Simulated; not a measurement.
Pb: pressure against volume scale

Periodic Kohn-Sham DFT of a crystal at fixed atoms, scaled to volume_scale times the given cell; pressure positive in compression, energy less spherical unpolarised free atoms, largest_vzz the field gradient of largest size among the nuclei. The results are calculated, by an electronic-structure code.

The cell before it is scaled or strained (space group P6_3/mmc, No. 194):
```
cell vectors (Å)
   3.4800     0.0000     0.0000
  -1.7400     3.0138     0.0000
   0.0000     0.0000     5.5900
atoms (fractions of the cell vectors)
Pb  0.33333  0.66667  0.25000
Pb  0.66667  0.33333  0.75000
```

Settings of every row: method frozen-core PAW; functional PBE; relativity scalar; k mesh 14x14x8; filling fermi-dirac; smearing width 0.08 eV; wave cutoff 420 eV; paw set soft_2.

Atom start moment: 0 on all atoms.

Limits: field gradient without spin-orbit coupling on heavy atoms; no gap: field gradients move with the k mesh; no spin-orbit coupling on heavy atoms.

| row | volume scale | V (Å³/atom) | pressure (GPa) | largest V_zz (1e21 V/m^2) |
| --- | --- | --- | --- | --- |
| 1 | 0.9405 | 27.57 | 8.125 | -6.22 |
| 2 | 0.98 | 28.728 | 5.282 | -5.584 |
| 3 | 1 | 29.314 | 4.064 | -5.266 |
| 4 | 1.02 | 29.9 | ? | ? |
| 5 | 1.06 | 31.073 | 1.115 | -4.385 |

Question: what pressure should row 4 give?

Worked fit of pressure. Take u = (V_r/V)^(2/3) − 1 with V_r = 29.021 Å³ an atom, which is twice the finite (Eulerian) strain; such expansions in the strain, on which the Birch-Murnaghan equation of state is built, carry the rest volume and the bulk modulus. The shown rows have u = 0.03479, 0.00679, -0.00667, -0.04452. Least squares give pressure = 4.6562 + 90.849 × u + 254.18 × u² GPa; a straight line predicts inner rows, each left out in turn, worse (root mean square 0.26 against 0.0054 GPa). The rows lie off it by 0.001, -0.003, 0.002, 0.000. The withheld row has u = -0.0197, so the fit gives 4.6562 + 90.849 × (-0.0197) + 254.18 × (-0.0197)² = 2.965 GPa.

The calculation gave 2.973 GPa. The fit lies 0.008 GPa (0.11 % of the column's range) below it; its largest miss of a shown row is 0.003 GPa.

The other values of row 4: largest V_zz -4.957 1e21 V/m^2.

Cost: 5 timed runs behind this (inputs of 2 atoms) took 4.6 to 14 s of wall time each (median 5.2 s), on one thread (processor not recorded). The program was a development build.
